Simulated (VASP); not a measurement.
**SnIr: single point with PBE**

The system is SnIr.

```
Sn Ir
1.0
     4.03270    0.00000    0.00000
    -2.01635    3.49242    0.00000
     0.00000    0.00000    5.65938
Sn Ir
2 2
Cartesian
  0.0000 2.3283 1.4148
  2.0164 1.1641 4.2445
  0.0000 0.0000 0.0000
  0.0000 0.0000 2.8297
```

- Program: VASP 6.6.1
- Task: single point
- Functional: PBE
- Potentials or basis: VASP PAW PBE potentials, release 64 (Sn_d, Ir)
- Cutoff: 520 eV
- k mesh: 12 × 12 × 8
- Occupations: gaussian, width 0.1 eV
- Spin: no spin polarisation
- Dipole correction: no
- Further INCAR settings: ALGO = Fast; EDIFF = 1e-06; NBANDS = 31

```yaml
Pressure: 0.1 GPa
Band_gap_on_the_k_mesh: none (metal or under the smearing width)
```

Stress tensor (GPa, compression positive):
```
0.01 0.00 0.00
0.00 0.01 0.00
0.00 0.00 0.13
```

Levels at points of the mesh, in eV from the Fermi level:
| k point | band 20 | band 21 | band 22 | band 23 | band 24 | band 25 | band 26 | band 27 |
| --- | --- | --- | --- | --- | --- | --- | --- | --- |
| (0.00, 0.00, 0.00) | -1.84 | -0.44 | -0.44 | 2.61 | 2.75 | 2.75 | 4.78 | 5.06 |
| (0.50, 0.00, 0.00) | -1.40 | -1.23 | -0.85 | -0.69 | -0.56 | -0.40 | 2.68 | 3.75 |
| (0.00, 0.00, 0.50) | -1.87 | -1.87 | -1.87 | 1.56 | 1.56 | 5.28 | 5.28 | 5.28 |
| (0.50, 0.00, 0.50) | -1.49 | -1.37 | -1.37 | -1.23 | -1.23 | 2.78 | 2.78 | 4.75 |

It took 100 s on 1 thread of Intel(R) Xeon(R) 6975P-C (Granite Rapids) (shared host), peak memory 0.33 GiB.

The run has no spin-orbit coupling, so splittings on Ir are missing.
